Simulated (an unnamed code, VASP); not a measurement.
# Fe in VASP and in the unnamed code

```
CELL_PARAMETERS angstrom
2.50974 0.00000 0.00000
-1.25487 2.17350 0.00000
0.00000 0.00000 3.95805
ATOMIC_POSITIONS crystal
Fe 0.33333 0.66667 0.25000
Fe 0.66667 0.33333 0.75000
```

Alike in both runs: functional PBEsol; k mesh 18 × 18 × 12; occupations gaussian, width 0.1 eV; no spin polarisation.

The unnamed code relaxed the structure, and its values are those at the end. VASP's run is a single point on that final structure, the one shown.

```csv
,VASP,unnamed code
version,VASP 6.6.1,unnamed code
potentials or method,"VASP PAW PBE potentials, release 64 (Fe)","scalar-relativistic, plane waves, PAW"
plane-wave cutoff (eV),520,420
valence electrons in the cell,16,32
```

VASP gave:

| Quantity | Value |
| --- | --- |
| gap on the k mesh at the Fermi level (eV) | none |
| pressure (GPa) | -24.9 |

What did the unnamed code give for the same quantities?

gap on the k mesh at the Fermi level (eV): none; pressure (GPa): -24.8.

A gap of «none» marks a metal or a gap that the smearing closes. The two sets of potentials don't hold the same shells in valence.

Caveats: so large a pressure means that the cell lies far from this level's equilibrium, or that cutoff or potentials fall short (VASP); the potentials were made for another functional, which shifts forces and pressure (VASP); the run has no spin polarisation. Spin polarisation is off, so any magnetic state and its effect on volume and gap are missing.

Run times:

|  | VASP | unnamed code |
| --- | --- | --- |
| wall time | not given | 52 s |
| run on | 1 core | 1 thread |
| processor | Intel Xeon 6975P-C (Granite Rapids) | Intel Xeon at 2.5 GHz (Skylake/Cascade Lake) |
| launch command | `mpirun -np 1 vasp_std > vasp.out` | `dft run input.yaml --threads 1 --pin off --max-ram 2560MiB --backend cpu --events-out ev --progress --plain --runs-dir out` |

Each time is that of a single run on a host shared with other jobs, which can slow it. The unnamed code's time covers its whole relaxation, of 4 steps. The unnamed code was a development build. These times show the scale of the cost.
